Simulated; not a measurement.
Crystal: BaZn2As2.

```
Ba As Zn
1.0
    -2.05379    2.05379    6.81097
     2.05379   -2.05379    6.81097
     2.05379    2.05379   -6.81097
Ba As Zn
1 2 2
Direct
  0.00000 0.00000 0.00000
  0.36139 0.36139 0.00000
  0.63861 0.63861 0.00000
  0.25000 0.75000 0.50000
  0.75000 0.25000 0.50000
```

The cell is a database's computed one.

* Program: an electronic-structure code
* Task: relaxation of cell and atoms
* Functional: PBEsol
* Dispersion: D3(BJ)
* Potentials or basis: built-in PAW
* Cutoff: 420 eV (not typed: the program's choice for these potentials)
* k mesh: 9 × 9 × 9
* Occupations: fermi-dirac, width 0.05 eV
* Spin: no spin polarisation

At the start: volume 22.98 Å³/atom.

Question: Where does the relaxation end?

Answer: It ends after 6 steps and the volume is 21.05 Å³/atom (-8.4 %); space group I4/mmm (No. 139, to 0.05 Å).

The path:
```
step  energy change (eV)  largest force (eV/Å)  volume (Å³)
   1              0.0000                0.2096       114.92
   2             -0.1357                0.3809       103.60
   3             -0.1551                0.0782       105.42
   4             -0.1560                0.0014       105.28
   5             -0.1560                0.0010       105.23
   6             -0.1537                0.0005       105.23
```

Final structure:
```
Ba As Zn
1.0
    -2.00882    2.00882    6.51957
     2.00882   -2.00882    6.51957
     2.00882    2.00882   -6.51957
Ba As Zn
1 2 2
Direct
  0.00000 0.00000 0.00000
  0.36715 0.36715 0.00000
  0.63285 0.63285 0.00000
  0.25000 0.75000 0.50000
  0.75000 0.25000 0.50000
```

Caveat: the plane-wave basis is chosen anew once the cell has moved, so the energies of steps on either side of that aren't comparable; the PAW data sets come from PBE, with cores solved anew for the run's functional, which leaves a small shift of forces and pressure.

The PBEsol+D3(BJ) cell relaxation behind this (5 atoms in its input) took 39 s of wall time on 2 threads of Intel Xeon Platinum 8488C (Sapphire Rapids), with a peak memory of 0.64 GiB. Command: `dft run input.yaml --threads 2 --pin off --max-ram 5632MiB --backend cpu --events-out ev --progress --plain --runs-dir out`. The host was shared, so the time is rough. The program was a development build.
